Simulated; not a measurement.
# Collinear states of TlNiF₃

Level of theory: DFT PBE, scalar-relativistic, plane waves, PAW.

```cif
data_structure
_symmetry_space_group_name_H-M 'P 1'
_symmetry_Int_Tables_number 1
_cell_length_a 4.0874
_cell_length_b 4.0874
_cell_length_c 4.0874
_cell_angle_alpha 90.000
_cell_angle_beta 90.000
_cell_angle_gamma 90.000
_cell_volume 68.29
loop_
_atom_site_label
_atom_site_type_symbol
_atom_site_fract_x
_atom_site_fract_y
_atom_site_fract_z
_atom_site_occupancy
Tl1 Tl 0.50000 0.50000 0.50000 1
Ni1 Ni 0.00000 0.00000 0.00000 1
F1 F 0.50000 0.00000 0.00000 1
F2 F 0.00000 0.50000 0.00000 1
F3 F 0.00000 0.00000 0.50000 1
```

| Quantity | Value |
| --- | --- |
| plane-wave cutoff | 420 eV |
| Γ-centred k-mesh | 8×8×8 |
| occupation rule | Gaussian smearing, 0.02 eV |
| list of starting moments (μB, in atom order) | 0 2 0 0 0 |
| check for lower electronic states after the SCF | on |

Each order was relaxed in cell and atoms. A propagation vector, in units of the reciprocal vectors, doubles the cell, which takes an equally dense mesh. Site moments are spin moments in atom-centred spheres that scale with the neighbour distance. The states are those that the runs reached from these starts; a lower one can exist.

Problem. Order the starts by the energy of the state that they reach, lowest first.
A. antiferromagnetic, doubled cell, propagation vector (1/2, 1/2, 1/2)
B. ferromagnetic
C. no spin

Solution. A (0.00 meV/atom), B (31.7 meV/atom), C (139 meV/atom).

```
                                                              start ends energy above lowest (meV/atom) site moments (μB) gap on mesh (eV) volume (Å³/atom)
                                                            no spin non-magnetic                             139          none over 0.05             metal             13.96
                                                      ferromagnetic ferromagnetic                            31.7  Ni +1.70, F +0.08 (×3)              0.70             14.39
antiferromagnetic, doubled cell, propagation vector (1/2, 1/2, 1/2) antiferromagnetic                            0.00      Ni +1.58, Ni -1.58              1.28             14.22
```

Symmetry holds off the tilts and polar distortions that many cubic perovskites undergo.

Cost: 3 runs of about 3.8 core-minutes in all, on Arm Neoverse V1 (shared hosts).